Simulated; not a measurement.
# BaZn: element swaps in one structure

The structure type of BaZn is kept and its elements are changed: Zn → Cd; Zn → Hg. Wanted are volume, gap and formation energy of each.

Method: DFT r2SCAN, scalar-relativistic, plane waves, PAW.

## (1) The structure to begin with

It takes space group Pm-3m (No. 221, cubic). The conventional cell has a = 4.079 Å, b = 4.079 Å, c = 4.079 Å, α = 90.00°, β = 90.00°, γ = 90.00°. Ba (site symmetry m-3m) has 8 Zn at 3.53 Å as nearest neighbours. Zn (site symmetry m-3m) is surrounded by 8 Ba at 3.53 Å.

As a file:

```cif
data_structure
_symmetry_space_group_name_H-M 'P 1'
_symmetry_Int_Tables_number 1
_cell_length_a 4.0785
_cell_length_b 4.0785
_cell_length_c 4.0785
_cell_angle_alpha 90.000
_cell_angle_beta 90.000
_cell_angle_gamma 90.000
_cell_volume 67.84
loop_
_atom_site_label
_atom_site_type_symbol
_atom_site_fract_x
_atom_site_fract_y
_atom_site_fract_z
_atom_site_occupancy
Ba1 Ba 0.00000 0.00000 0.00000 1
Zn1 Zn 0.50000 0.50000 0.50000 1
```

The structure comes from the Materials Project (structure only).

## (2) Quick check of gap, pressure and forces

File input.yaml:

```yaml
crystal:
  lattice:
    - [4.07851334, 0.0, 0.0]
    - [0.0, 4.07851334, 0.0]
    - [0.0, 0.0, 4.07851334]
  atoms:
    - { symbol: Ba, position: [0.0, 0.0, 0.0] }
    - { symbol: Zn, position: [0.5, 0.5, 0.5] }
basis:
  ecutwfc: 500
kpoints:
  mp_grid: { grid: [4, 4, 4] }
hamiltonian:
  xc: r2scan
scf:
  occupations: { method: gaussian, width: 0.1 }
output:
  forces: true
  stress: true
  eigenvalues: true
```

Command:

```bash
> dft run input.yaml --threads 1 --pin off --max-ram 1331MiB --backend cpu --events-out ev --progress --plain --runs-dir out
```

The program printed (excerpt; [...] marks lines left out):

```text
[...]
SCF converged after 7 iterations
Free energy (F): -9290.435396 eV
[...]
E sigma→0 (E₀):  -9290.428478 eV
Entropy (-TS):   -0.013836 eV (-6.918 meV/atom)
Fermi energy:    7.808362 eV
[...]
--- Forces (eV/Å), atoms counted from 1 ---
  atom   1  Ba    -0.00000000    -0.00000000     0.00000000
  atom   2  Zn     0.00000000     0.00000000     0.00000000
[...]
--- Stress (GPa, compression-positive) ---
       -0.615956      -0.000000       0.000000
       -0.000000      -0.615956       0.000000
        0.000000      -0.000000      -0.615956
  P = ⅓ Tr σ = -0.6160 GPa (-6.160 kbar)
--- Band table (eV; the first three rows and the last of 10) ---
  k-point 0: bands = ["-21.4359", "-6.0219", "-6.0219", "-6.0219", "0.5412", "0.5412", "0.6156", "0.6156", "0.6156", "2.2516", "8.6164", "8.6164", "11.5983", "11.5983", "11.5983"]
[...]
```

Run time: 4 s. Hardware: 1 thread of an x86-64 CPU, shared host; peak memory 0.47 GiB.

The probe gives pressure -0.6 GPa, largest force 0.00 eV/Å, gap on this mesh none (metal). By this gap the next run takes a mesh of 10×10×10.

## (3) Relaxing cell and atoms

input.yaml, as its differences from that of step 2:

```diff
@@ -11,3 +11,3 @@
 kpoints:
-  mp_grid: { grid: [4, 4, 4] }
+  mp_grid: { grid: [10, 10, 10] }
 hamiltonian:
@@ -20 +20,6 @@
   eigenvalues: true
+relax:
+  adjacent_minimum: "off"
+  f_tol: 0.005
+  max_steps: 80
+  cell: { stress_tol: 0.05 }
```

Command:

```bash
> dft run input.yaml --threads 1 --pin off --max-ram 1331MiB --backend cpu --events-out ev --progress --plain --runs-dir out
```

The program printed (excerpt; [...] marks lines left out):

```text
Warning: RAYON_NUM_THREADS=1 ignored (pool sized by the plan → 1); use --threads N
[...]
Pseudopotentials: kind: paw
Pseudopotential: Ba, paw, valence charge 10, recommended cutoff 500 eV (meta_gga), Ba.paw
Pseudopotential: Zn, paw, valence charge 12, recommended cutoff 500 eV (meta_gga), Zn.paw
Functional definition: r2SCAN
[...]
Crystal: 2 atoms, lattice volume = 67.843 Å³
Basis set: ecut = 500 eV, 1743 PW (Γ), exchange–correlation on 120×120×120 points (64 copies of the dense FFT grid, shifted against one another)
Bands: 15, of which v1, the nominal top of the filled ones, is band 11 counted from 1 (10 counted from 0)
Symmetry: 48 space group operations
Space group: Pm-3m (ITA 221), of the structure as read, at distance tolerance 4.1e-5 Å
k-points: 56 of 1000
[...]
  atom   1  Ba    -0.00000000     0.00000000     0.00000000
  atom   2  Zn     0.00000000     0.00000000     0.00000000
[...]
--- Stress (GPa, compression-positive) ---
        0.022255       0.000000       0.000000
        0.000000       0.022255      -0.000000
        0.000000      -0.000000       0.022255
  P = ⅓ Tr σ = 0.0223 GPa (0.223 kbar)
--- Band table (eV; the first three rows and the last of 56) ---
  k-point 0: bands = ["-21.4546", "-6.0369", "-6.0369", "-6.0369", "0.5630", "0.5630", "0.6377", "0.6377", "0.6377", "2.2533", "8.5980", "8.5980", "11.6025", "11.6025", "11.6025"]
[...]
--- Relaxed structure (1 steps of the walk, 1 accepted, 1 SCFs on fresh bases) ---
  F+E_penalty+E_count = -9290.45080038 eV   max|allowed force component| = 8.993e-29 eV/Å   (the final SCF, on the basis selected at the relaxed cell)
  cell:  # Å, volume = 67.8431 Å³
    - [4.07851334, 0.0, 0.0]
    - [0.0, 4.07851334, 0.0]
    - [0.0, 0.0, 4.07851334]
  atoms:
    - { symbol: Ba, position: [0.0, 0.0, 0.0] }
    - { symbol: Zn, position: [0.49999999999999994, 0.49999999999999994, 0.49999999999999994] }
```

Wall time 33 s (1 thread of an x86-64 CPU, shared host); peak memory 0.56 GiB.

Relaxation path:

| step | E - E(step 1) (eV/cell) | largest force component (eV/Å) | pressure (GPa) | volume (Å³) |
| --- | --- | --- | --- | --- |
| 1 | 0.0000 | 0.0000 | 0.02 | 67.84 |
| 2 | 0.0000 | 0.0000 | 0.02 | 67.84 |

Step 1 is the start. Step 2 repeats the geometry before it on a plane-wave basis chosen anew for that cell, so its energy need not be comparable with the rows above.

|  | before | after | change |
| --- | --- | --- | --- |
| a (Å) | 4.079 | 4.079 | 0.0 % |
| b (Å) | 4.079 | 4.079 | 0.0 % |
| c (Å) | 4.079 | 4.079 | 0.0 % |
| volume (Å³/atom) | 33.92 | 33.92 | 0.0 % |
| shortest distance (Å) | 3.532 | 3.532 | 0.0 % |
| space group (0.01 Å) | Pm-3m | Pm-3m | same |

The run keeps the 48 symmetry operations of the start, so it could not have lowered the symmetry.

## (4) Swap Zn → Cd

The start of BaCd: fractional positions of relaxed BaZn, cell scaled by 1.045, a guess from tabulated radii.

## (5) Quick check of gap, pressure and forces (BaCd)

File input.yaml:

```yaml
crystal:
  lattice:
    - [4.2629649463, 0.0, 0.0]
    - [0.0, 4.2629649463, 0.0]
    - [0.0, 0.0, 4.2629649463]
  atoms:
    - { symbol: Ba, position: [0.0, 0.0, 0.0] }
    - { symbol: Cd, position: [0.5, 0.5, 0.5] }
basis:
  ecutwfc: 500
kpoints:
  mp_grid: { grid: [4, 4, 4] }
hamiltonian:
  xc: r2scan
scf:
  occupations: { method: gaussian, width: 0.1 }
output:
  forces: true
  stress: true
  eigenvalues: true
```

Command:

```bash
> dft run input.yaml --threads 1 --pin off --max-ram 1331MiB --backend cpu --events-out ev --progress --plain --runs-dir out
```

The program printed (excerpt; [...] marks lines left out):

```text
[...]
SCF converged after 6 iterations
Free energy (F): -14233.289486 eV
[...]
E sigma→0 (E₀):  -14233.279103 eV
Entropy (-TS):   -0.020766 eV (-10.383 meV/atom)
Fermi energy:    8.775502 eV
[...]
--- Forces (eV/Å), atoms counted from 1 ---
  atom   1  Ba    -0.00000000    -0.00000000     0.00000000
  atom   2  Cd     0.00000000    -0.00000000     0.00000000
[...]
--- Stress (GPa, compression-positive) ---
       -0.747198       0.000000       0.000000
        0.000000      -0.747198       0.000000
        0.000000       0.000000      -0.747198
  P = ⅓ Tr σ = -0.7472 GPa (-7.472 kbar)
--- Band table (eV; the first three rows and the last of 10) ---
  k-point 0: bands = ["-96.8867", "-57.0108", "-57.0108", "-57.0108", "-20.7004", "-5.3561", "-5.3561", "-5.3561", "-0.2819", "-0.2819", "-0.1910", "-0.1910", "-0.1910", "3.4299", "9.6258", "9.6258", "12.3994", "12.3994", "12.3994"]
[...]
```

It took 4.8 s on 1 thread of an x86-64 CPU, shared host; peak memory 0.52 GiB.

Read-out: pressure -0.7 GPa, largest force 0.00 eV/Å, gap on this mesh none (metal). The gap decides the next run's mesh: 10×10×10 points.

## (6) Full relaxation (BaCd)

input.yaml, as its differences from that of step 5:

```diff
@@ -11,3 +11,3 @@
 kpoints:
-  mp_grid: { grid: [4, 4, 4] }
+  mp_grid: { grid: [10, 10, 10] }
 hamiltonian:
@@ -20 +20,6 @@
   eigenvalues: true
+relax:
+  adjacent_minimum: "off"
+  f_tol: 0.01
+  max_steps: 60
+  cell: { stress_tol: 0.1 }
```

Command:

```bash
> dft run input.yaml --threads 1 --pin off --max-ram 1331MiB --backend cpu --events-out ev --progress --plain --runs-dir out
```

The program printed (excerpt; [...] marks lines left out):

```text
Warning: RAYON_NUM_THREADS=1 ignored (pool sized by the plan → 1); use --threads N
[...]
Pseudopotentials: kind: paw
Pseudopotential: Ba, paw, valence charge 10, recommended cutoff 500 eV (meta_gga), Ba.paw
Pseudopotential: Cd, paw, valence charge 20, recommended cutoff 500 eV (meta_gga), Cd.paw
Functional definition: r2SCAN
[...]
Crystal: 2 atoms, lattice volume = 77.470 Å³
Basis set: ecut = 500 eV, 1935 PW (Γ), exchange–correlation on 128×128×128 points (64 copies of the dense FFT grid, shifted against one another)
Bands: 19, of which v1, the nominal top of the filled ones, is band 15 counted from 1 (14 counted from 0)
Symmetry: 48 space group operations
Space group: Pm-3m (ITA 221), of the structure as read, at distance tolerance 4.3e-5 Å
k-points: 56 of 1000
[...]
--- Stress (GPa, compression-positive) ---
        0.000774       0.000000       0.000000
        0.000000       0.000774      -0.000000
        0.000000      -0.000000       0.000774
  P = ⅓ Tr σ = 0.0008 GPa (0.008 kbar)
--- Band table (eV; the first three rows and the last of 56) ---
  k-point 0: bands = ["-96.7107", "-56.8343", "-56.8343", "-56.8343", "-20.5254", "-5.1727", "-5.1727", "-5.1727", "-0.1113", "-0.1113", "-0.0153", "-0.0153", "-0.0153", "3.5652", "9.7749", "9.7749", "12.6191", "12.6191", "12.6191"]
[...]
--- Relaxed structure (3 steps of the walk, 3 accepted, 1 SCFs on fresh bases) ---
  F+E_penalty+E_count = -14233.33530274 eV   max|allowed force component| = 6.409e-30 eV/Å   (the final SCF, on the basis selected at the relaxed cell)
  cell:  # Å, volume = 76.2601 Å³
    - [4.240650185468872, -1.1234591342258874e-33, 1.1234591342258874e-34]
    - [-5.777789833161707e-34, 4.240650185468872, 0.0]
    - [1.4444474582904269e-34, 0.0, 4.240650185468872]
  atoms:
    - { symbol: Ba, position: [-2.3294998672054184e-35, 1.1765150853669173e-36, 9.41212067340262e-37] }
    - { symbol: Cd, position: [0.5, 0.5, 0.5] }
```

It took 78 s on 1 thread of an x86-64 CPU, shared host; peak memory 0.61 GiB.

Relaxation path:

```
step  E - E(step 1) (eV/cell)  largest force component (eV/Å)  pressure (GPa)  volume (Å³)
   1                   0.0000                          0.0000           -0.33        77.47
   2                  -0.0011                          0.0000           -0.15        76.80
   3                  -0.0015                          0.0000            0.00        76.26
   4                  -0.0012                          0.0000            0.00        76.26
```

Step 1 is the start. Step 4 repeats the geometry before it on a plane-wave basis chosen anew for that cell, so its energy need not be comparable with the rows above.

|  | before | after | change |
| --- | --- | --- | --- |
| a (Å) | 4.263 | 4.241 | -0.5 % |
| b (Å) | 4.263 | 4.241 | -0.5 % |
| c (Å) | 4.263 | 4.241 | -0.5 % |
| volume (Å³/atom) | 38.74 | 38.13 | -1.6 % |
| shortest distance (Å) | 3.692 | 3.673 | -0.5 % |
| space group (0.01 Å) | Pm-3m | Pm-3m | same |

Forces and stress were held to the start's 48 operations: a distortion of lower symmetry was not tested.

## (7) The substitution Zn → Hg

The start of BaHg: fractional positions of relaxed BaZn, cell scaled by 1.021, a guess from tabulated radii.

## (8) Quick check of gap, pressure and forces (BaHg)

File input.yaml:

```yaml
crystal:
  lattice:
    - [4.1626080573, 0.0, 0.0]
    - [0.0, 4.1626080573, 0.0]
    - [0.0, 0.0, 4.1626080573]
  atoms:
    - { symbol: Ba, position: [0.0, 0.0, 0.0] }
    - { symbol: Hg, position: [0.5, 0.5, 0.5] }
basis:
  ecutwfc: 500
kpoints:
  mp_grid: { grid: [4, 4, 4] }
hamiltonian:
  xc: r2scan
scf:
  occupations: { method: gaussian, width: 0.1 }
output:
  forces: true
  stress: true
  eigenvalues: true
```

Command:

```bash
> dft run input.yaml --threads 1 --pin off --max-ram 1331MiB --backend cpu --events-out ev --progress --plain --runs-dir out
```

The program printed (excerpt; [...] marks lines left out):

```text
Warning: RAYON_NUM_THREADS=1 ignored (pool sized by the plan → 1); use --threads N
[...]
Pseudopotentials: kind: paw
Pseudopotential: Ba, paw, valence charge 10, recommended cutoff 500 eV (meta_gga), Ba.paw
Pseudopotential: Hg, paw, valence charge 20, recommended cutoff 500 eV (meta_gga), Hg.paw
Functional definition: r2SCAN
[...]
Crystal: 2 atoms, lattice volume = 72.127 Å³
Basis set: ecut = 500 eV, 1839 PW (Γ), exchange–correlation on 128×128×128 points (64 copies of the dense FFT grid, shifted against one another)
Bands: 19, of which v1, the nominal top of the filled ones, is band 15 counted from 1 (14 counted from 0)
Symmetry: 48 space group operations
Space group: Pm-3m (ITA 221), of the structure as read, at distance tolerance 4.2e-5 Å
k-points: 10 of 64
[...]
SCF iter   1: F=—  HF=-19793.389469 eV  |F-HF|=—  |Δ(HF+E_count)|=         —  Δρ=6.26e-3  dr2=5.35e-2  dr2_τ=3.66e-3  ethr=1.77e-3  ⟨swp⟩=6.9  Hψ=1022  notcnv=0
[...]
SCF iter   8: F=-19793.439299 eV  HF=-19793.439299 eV  |F-HF|=3.44e-9  |Δ(HF+E_count)|=   2.14e-7  Δρ=3.11e-6  dr2=7.26e-9  dr2_τ=8.93e-10  ethr=3.33e-10  ⟨swp⟩=7.4  Hψ=1067  notcnv=0
[...]
SCF converged after 8 iterations
Free energy (F): -19793.439299 eV
[...]
E sigma→0 (E₀):  -19793.429490 eV
Entropy (-TS):   -0.019618 eV (-9.809 meV/atom)
Fermi energy:    10.344585 eV
[...]
--- Forces (eV/Å), atoms counted from 1 ---
  atom   1  Ba    -0.00000000     0.00000000    -0.00000000
  atom   2  Hg     0.00000000     0.00000000    -0.00000000
[...]
--- Stress (GPa, compression-positive) ---
       -0.372707       0.000000       0.000000
       -0.000000      -0.372707      -0.000000
        0.000000       0.000000      -0.372707
  P = ⅓ Tr σ = -0.3727 GPa (-3.727 kbar)
--- Band table (eV; the first three rows and the last of 10) ---
  k-point 0: bands = ["-107.4052", "-55.2021", "-55.2021", "-55.2021", "-19.1171", "-3.7455", "-3.7455", "-3.7455", "2.6360", "2.6360", "2.8747", "2.8747", "2.8747", "3.8627", "11.3767", "11.3767", "14.1399", "14.1399", "14.1399"]
[...]
```

Run time: 6 s. Hardware: 1 thread of an x86-64 CPU, shared host; peak memory 0.5 GiB.

The probe gives pressure -0.4 GPa, largest force 0.00 eV/Å, gap on this mesh none (metal). The gap decides the next run's mesh: 10×10×10 points.

## (9) Relaxing cell and atoms (BaHg)

input.yaml, as its differences from that of step 8:

```diff
@@ -11,3 +11,3 @@
 kpoints:
-  mp_grid: { grid: [4, 4, 4] }
+  mp_grid: { grid: [10, 10, 10] }
 hamiltonian:
@@ -20 +20,6 @@
   eigenvalues: true
+relax:
+  adjacent_minimum: "off"
+  f_tol: 0.01
+  max_steps: 60
+  cell: { stress_tol: 0.1 }
```

Command:

```bash
> dft run input.yaml --threads 1 --pin off --max-ram 1331MiB --backend cpu --events-out ev --progress --plain --runs-dir out
```

The program printed (excerpt; [...] marks lines left out):

```text
Warning: RAYON_NUM_THREADS=1 ignored (pool sized by the plan → 1); use --threads N
[...]
Pseudopotentials: kind: paw
Pseudopotential: Ba, paw, valence charge 10, recommended cutoff 500 eV (meta_gga), Ba.paw
Pseudopotential: Hg, paw, valence charge 20, recommended cutoff 500 eV (meta_gga), Hg.paw
Functional definition: r2SCAN
[...]
Crystal: 2 atoms, lattice volume = 72.127 Å³
Basis set: ecut = 500 eV, 1839 PW (Γ), exchange–correlation on 128×128×128 points (64 copies of the dense FFT grid, shifted against one another)
Bands: 19, of which v1, the nominal top of the filled ones, is band 15 counted from 1 (14 counted from 0)
Symmetry: 48 space group operations
Space group: Pm-3m (ITA 221), of the structure as read, at distance tolerance 4.2e-5 Å
k-points: 56 of 1000
[...]
  atom   1  Ba    -0.00000000     0.00000000    -0.00000000
  atom   2  Hg     0.00000000    -0.00000000    -0.00000000
[...]
--- Stress (GPa, compression-positive) ---
        0.048744       0.000000       0.000000
        0.000000       0.048744       0.000000
        0.000000       0.000000       0.048744
  P = ⅓ Tr σ = 0.0487 GPa (0.487 kbar)
--- Band table (eV; the first three rows and the last of 56) ---
  k-point 0: bands = ["-107.3824", "-55.1788", "-55.1788", "-55.1788", "-19.1493", "-3.7726", "-3.7726", "-3.7726", "2.6578", "2.6578", "2.8977", "2.8977", "2.8977", "3.8647", "11.3609", "11.3609", "14.1449", "14.1449", "14.1449"]
[...]
--- Relaxed structure (1 steps of the walk, 1 accepted, 1 SCFs on fresh bases) ---
  F+E_penalty+E_count = -19793.47218226 eV   max|allowed force component| = 5.101e-29 eV/Å   (the final SCF, on the basis selected at the relaxed cell)
  cell:  # Å, volume = 72.1268 Å³
    - [4.1626080573, 0.0, 0.0]
    - [0.0, 4.1626080573, 0.0]
    - [0.0, 0.0, 4.1626080573]
  atoms:
    - { symbol: Ba, position: [0.0, 0.0, 0.0] }
    - { symbol: Hg, position: [0.5, 0.5, 0.5] }
```

Wall time 39 s (1 thread of an x86-64 CPU, shared host); peak memory 0.58 GiB.

Step by step:

```
step  energy from step 1 (eV/cell)  largest force component (eV/Å)  pressure (GPa)  volume (Å³)
   1                        0.0000                          0.0000            0.05        72.13
   2                        0.0000                          0.0000            0.05        72.13
```

Step 1 is the start. Step 2 repeats the geometry before it on a plane-wave basis chosen anew for that cell, so its energy need not be comparable with the rows above.

|  | before | after | change |
| --- | --- | --- | --- |
| a (Å) | 4.163 | 4.163 | 0.0 % |
| b (Å) | 4.163 | 4.163 | 0.0 % |
| c (Å) | 4.163 | 4.163 | 0.0 % |
| volume (Å³/atom) | 36.06 | 36.06 | 0.0 % |
| shortest distance (Å) | 3.605 | 3.605 | 0.0 % |
| space group (0.01 Å) | Pm-3m | Pm-3m | same |

The run keeps the 48 symmetry operations of the start, so it could not have lowered the symmetry.

## (10) Comparison

```tsv
swap	formula	volume (Å³/atom)	a (Å)	b (Å)	c (Å)	gap (eV)	space group	ΔH_f (eV/atom)
none	BaZn	33.92	4.079	4.079	4.079	metal	Pm-3m (221)	-0.159
Zn → Cd	BaCd	38.13	4.241	4.241	4.241	metal	Pm-3m (221)	-0.346
Zn → Hg	BaHg	36.06	4.163	4.163	4.163	metal	Pm-3m (221)	-0.595
```

Lengths are those of the computed cell. ΔH_f is taken against the elements in their standard states, computed with the same functional; temperature and zero-point motion are left out.

## (11) Summary of results

```
                                                               quantity                                                                      value
                                                           relaxed cell  a = 4.079 Å, b = 4.079 Å, c = 4.079 Å, α = 90.00°, β = 90.00°, γ = 90.00°
                                                   space group (0.01 Å)                                                            Pm-3m (No. 221)
                                                                 volume                                                              33.92 Å³/atom
formation energy (elements from runs with the same settings, not shown)                                                              -0.16 eV/atom
                                                         Zn → Cd (BaCd)                        38.13 Å³/atom, gap none (metal), ΔH_f -0.35 eV/atom
                                                         Zn → Hg (BaHg)                        36.06 Å³/atom, gap none (metal), ΔH_f -0.59 eV/atom
```

The volume hardly moved (+0.0 %). Per atom and against the relaxed parent, BaCd is the largest of the new crystals (+12.4 %) and BaHg the smallest (+6.3 %). All of them are metals at this level. BaHg has the lowest formation energy in this structure (-0.59 eV/atom). A negative value alone does not show stability: other structures and competing compounds were not computed. The runs treat Hg without spin-orbit coupling.
